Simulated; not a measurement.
# Energy landscape near a PdPt structure

The calculation used DFT PBEsol, scalar-relativistic, plane waves, PAW.

Settings: cutoff 420 eV, Γ-centred mesh 18×18×18 on the computed 2-atom cell, Gaussian smearing of 0.10 eV; no spin polarisation.

Reference cell:

```
Pd Pt
1.0
     1.38340    0.79871    4.56037
    -1.38340    0.79871    4.56037
     0.00000   -1.59741    4.56037
Pd Pt
1 1
Direct
  0.00000 0.00000 0.00000
  0.50000 0.50000 0.50000
```

Each variant moves atoms of this cell by the vectors given, if any (Å), and then applies a symmetric strain (tensor components, Cartesian axes). The reference cell isn't relaxed at this level. Energies are per atom at zero smearing, counted from the lowest variant. Pressure is positive in compression.

1. strain (xx yy zz yz xz xy, %) -0.14 -0.14 8.86 0.00 0.00 0.00
2. strain (xx yy zz yz xz xy, %) -1.84 -1.84 -7.84 0.00 0.00 0.00
3. strain (xx yy zz yz xz xy, %) -0.70 -0.70 5.30 0.00 0.00 0.00
4. strain (xx yy zz yz xz xy, %) 0.99 0.99 6.99 0.00 0.00 0.00
5. strain (xx yy zz yz xz xy, %) -3.67 -3.67 -2.17 0.00 0.00 0.00

```tsv
variant	ΔE (meV/atom)	P (GPa)	largest force (eV/Å)	gap on mesh (eV)	space group
1	?	?	?	?	?
2	81.3	30.81	0.00	0	R-3m
3	0.0	-11.80	0.00	0	R-3m
4	79.4	-19.45	0.00	0	R-3m
5	11.7	21.98	0.00	0	R-3m
```

**Question.** Give the withheld rows.

**Answer.**
| variant | ΔE (meV/atom) | P (GPa) | largest force (eV/Å) | gap on mesh (eV) | space group |
| --- | --- | --- | --- | --- | --- |
| 1 | 81.2 | -17.76 | 0.00 | 0 | R-3m |

Spin-orbit coupling is left out, which matters for the bands of heavy elements. Spin polarisation was left out, and a magnetic state may lie lower.

Time and hardware: 5 timed runs behind this (PBEsol single point; inputs of 2 atoms) needed 7.4 to 12 s of wall time each (median 8.7 s), on one thread (processor not recorded). Launch command: `dft run input.yaml --threads 1 --pin off --max-ram 1331MiB --backend cpu --events-out ev --progress --plain --runs-dir out`. The program was a development build.
